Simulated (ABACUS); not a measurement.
The system is AsP.

```
CELL_PARAMETERS angstrom
1.84263 1.06384 3.32627
-1.84263 1.06384 3.32627
0.00000 -2.12769 3.32627
ATOMIC_POSITIONS crystal
As 0.77252 0.77252 0.77252
P 0.22748 0.22748 0.22748
```

The cell comes from a database or a generator and needn't be the stable form of this composition.

Base run:

```yaml
Program: ABACUS 3.10.1
Functional: PBE
Potentials_or_basis: PseudoDojo NC SR 0.4.1 PBE standard
Cutoff: 1143 eV
Density_cutoff: 4572 eV
Basis: plane waves
k_mesh: 9 × 9 × 9
Occupations: fermi-dirac, width 0.05 eV
Spin: no spin polarisation
```

Its results: band gap on the k mesh none (metal or under the smearing width); pressure -0.3 GPa; largest force 0.022 eV/Å.

Task: The run is repeated on the same cell with these changes: cutoff from 1143 eV to 1361 eV; density cutoff from 4572 eV to 5442 eV; basis from plane waves to DZP LCAO (the cutoffs set its grid). What comes out?

Result: Band gap on the k mesh none (metal or under the smearing width); pressure 0.9 GPa; largest force 0.187 eV/Å.

Caveats: the atomic orbitals were generated for these runs and aren't a published set (some runs); the basis of atomic orbitals isn't converged, which shifts pressures, moduli and gaps (some runs).

Cost: of two timed runs behind this (PBE single point; inputs of 2 atoms), the shorter took 2.7 s of wall time and the longer 19 s, on 4 MPI ranks of Intel Xeon 6975P-C (Granite Rapids) or Intel Xeon Platinum 8488C (Sapphire Rapids). Launch command: `OMP_NUM_THREADS=1 mpirun -np 4 abacus > log`. The hosts were shared, so the times are rough.
